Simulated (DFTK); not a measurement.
Crystal: Mn3Si.

```
CELL_PARAMETERS angstrom
0.00000 2.86100 2.86100
2.86100 0.00000 2.86100
2.86100 2.86100 0.00000
ATOMIC_POSITIONS crystal
Mn 0.75000 0.75000 0.75000
Mn 0.25000 0.25000 0.25000
Mn 0.50000 0.50000 0.50000
Si 0.00000 0.00000 0.00000
```

Alike in all runs: program DFTK 0.8.2; functional PBE; potentials or basis dojo.nc.sr.pbe.v0_4_1.standard.upf (PBE); cutoff 1306 eV; k mesh 6 × 6 × 6; occupations fermi-dirac, width 0.05 eV.

The same cell was started in several ways:

```csv
start,free energy over the lowest (meV/atom),net moment (μB),site or absolute moments (μB),gap
"collinear spin, zero start",172.9,0.00,absolute 0.00,none (metal or under the smearing width)
no spin polarisation,172.8,-,-,none (metal or under the smearing width)
"collinear spin, ferrimagnetic start of up to 4 μB",0.0,1.01,"Mn -0.95, +2.84; Si +0.06",none (metal or under the smearing width)
"collinear spin, random start of up to 0.91 μB",172.3,-0.36,"Mn -0.25, +0.13; Si +0.01",none (metal or under the smearing width)
"collinear spin, antiferromagnetic start of up to 4 μB",0.0,1.01,"Mn -0.95, +2.84; Si +0.06",none (metal or under the smearing width)
```

The spin-polarised runs without a constraint all converged, yet they end up to 173 meV/atom apart: a converged run can sit in a state that isn't the lowest. Allowing spin polarisation gains 173 meV/atom. A still lower state may exist.

Timing: 5 timed runs behind this (PBE single point; inputs of 4 atoms) needed 1.9 to 7.4 min of wall time each (median 5 min), on one thread of AMD EPYC 9R45 (Zen 5). Launch command: `julia --threads=1 run.jl`. The hosts were shared with other jobs, which can slow a run.
